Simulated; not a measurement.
## Mn3Si under changes of volume

One of the cells (11.709 Å³/atom); the others are scaled copies at fixed shape and fractional positions:

```
CELL_PARAMETERS angstrom
0.00000 2.86100 2.86100
2.86100 0.00000 2.86100
2.86100 2.86100 0.00000
ATOMIC_POSITIONS crystal
Mn 0.75000 0.75000 0.75000
Mn 0.25000 0.25000 0.25000
Mn 0.50000 0.50000 0.50000
Si 0.00000 0.00000 0.00000
```

| Quantity | Value |
| --- | --- |
| Program | unnamed code |
| Functional | LDA |
| Potentials or basis | all-electron LAPW, scalar-relativistic |
| Cutoff | 282 eV (chosen from the basis error) |
| Basis error allowed | 0.002 eV/atom |
| k mesh | 8 × 8 × 8 |
| Occupations | fermi-dirac, width 0.05 eV |
| Spin | collinear spin, ferromagnetic start |
| Starting moments | [4.0, 4.0, 4.0, 0.0] μB |

```tsv
volume (Å³/atom)	energy over the lowest point (meV/atom)	pressure (GPa)	moment (μB per cell)
11.007	0.00	-13.6	1.19
11.241	22.18	-17.1	1.11
11.475	49.24	-20.4	1.06
11.709	80.78	-23.3	1.04
11.943	116.32	-25.9	1.03
12.177	155.57	-28.2	1.02
12.412	?	?	?
```

What does the run at 12.412 Å³/atom give?

Energy over the lowest point 198.07 meV/atom; pressure -30.2 GPa; moment 1.01 μB per cell.

Worked out: A Birch-Murnaghan fit of order 3 (a polynomial in V^(-2/3)) to the other rows has no minimum within the range. It gives 198.33 meV/atom at 12.412 Å³/atom, against the run's 198.07, and -dE/dV = -30.2 GPa, against -30.2. A parabola through the other rows of the moment, of slope 0.137 μB per Å³/atom there, extrapolates to 1.05 μB, against the run's 1.01.

Energies are extrapolated to zero smearing.

Caveats: the starting moments weren't kept.

Cost: 7 timed runs behind this (LDA single point; inputs of 4 atoms) needed 9.4 to 13 s of wall time each (median 12 s), on 4 threads of Intel Xeon Platinum 8488C (Sapphire Rapids). Launch command: `dft run input.yaml --threads 4 --pin off --max-ram 12288MiB --backend cpu --events-out ev --progress --plain --runs-dir out`. The hosts were shared, so the times are rough. The program was a development build.
